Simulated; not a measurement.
Relaxation of TeRh

These are results of an electronic-structure code, DFT r2SCAN, scalar-relativistic, plane waves, PAW, not measurements. (500 eV cutoff, 12×12×8 k-mesh, Gaussian smearing of 0.10 eV, no spin polarisation)

What was changed: relaxed at 40 GPa.

Other phases may be more stable at this pressure.

Command:

```bash
dft run input.yaml --threads 1 --pin off --max-ram 2560MiB --backend cpu --events-out ev --progress --plain --runs-dir out
```

Input:

```yaml
crystal:
  lattice:
    - [3.7675458784, 0.0, 0.0]
    - [-1.8837729392, 3.2627904406, 0.0]
    - [0.0, 0.0, 5.3645392549]
  atoms:
    - { symbol: Te, position: [0.3333333333, 0.6666666667, 0.25] }
    - { symbol: Te, position: [0.6666666667, 0.3333333333, 0.75] }
    - { symbol: Rh, position: [0.0, 0.0, 0.0] }
    - { symbol: Rh, position: [0.0, 0.0, 0.5] }
basis:
  ecutwfc: 500
kpoints:
  mp_grid: { grid: [12, 12, 8] }
hamiltonian:
  xc: r2scan
scf:
  occupations: { method: gaussian, width: 0.1 }
output:
  forces: true
  stress: true
  eigenvalues: true
  write_density: true
  write_potential: true
  elf: true
  volumetric_format: npy
relax:
  adjacent_minimum: "off"
  f_tol: 0.008
  max_steps: 50
  cell: { stress_tol: 0.08, p_target: 40.0 }
```

F is the free energy. Steps run on the plane waves of an earlier cell, but the last one, and at times one on the way, on a freshly chosen basis, so a repeated geometry can differ a little in energy. The relaxation lowers the enthalpy F + PV at the target pressure, so F itself can rise.

Steps:

```tsv
step	F − F(1) (eV)	largest force component (eV/Å)	V (Å³/atom)	P (GPa)
1	0.0000	0.000	16.486	42.04
2	-0.2790	0.000	16.771	36.65
3	-0.1090	0.000	16.593	39.96
4	-0.1092	0.000	16.593	39.96
```

Relaxed structure:

```cif
data_structure
_symmetry_space_group_name_H-M 'P 1'
_symmetry_Int_Tables_number 1
_cell_length_a 3.7739
_cell_length_b 3.7739
_cell_length_c 5.3811
_cell_angle_alpha 90.000
_cell_angle_beta 90.000
_cell_angle_gamma 120.000
_cell_volume 66.37
loop_
_atom_site_label
_atom_site_type_symbol
_atom_site_fract_x
_atom_site_fract_y
_atom_site_fract_z
_atom_site_occupancy
Te1 Te 0.33333 0.66667 0.25000 1
Te2 Te 0.66667 0.33333 0.75000 1
Rh1 Rh 0.00000 0.00000 0.00000 1
Rh2 Rh 0.00000 0.00000 0.50000 1
```

It takes space group P6_3/mmc (No. 194, hexagonal). Conventional cell: a = 3.774 Å, b = 3.774 Å, c = 5.381 Å, α = 90.00°, β = 90.00°, γ = 120.00°. Around Te (site symmetry -6m2) lie 6 Rh at 2.56 Å. Around Rh (site symmetry -3m) lie 6 Te at 2.56 Å and 2 Rh at 2.69 Å.

The run converged. It took 2.2 min on 1 thread of Arm Neoverse V1, with other jobs on the host, peak memory 0.67 GiB.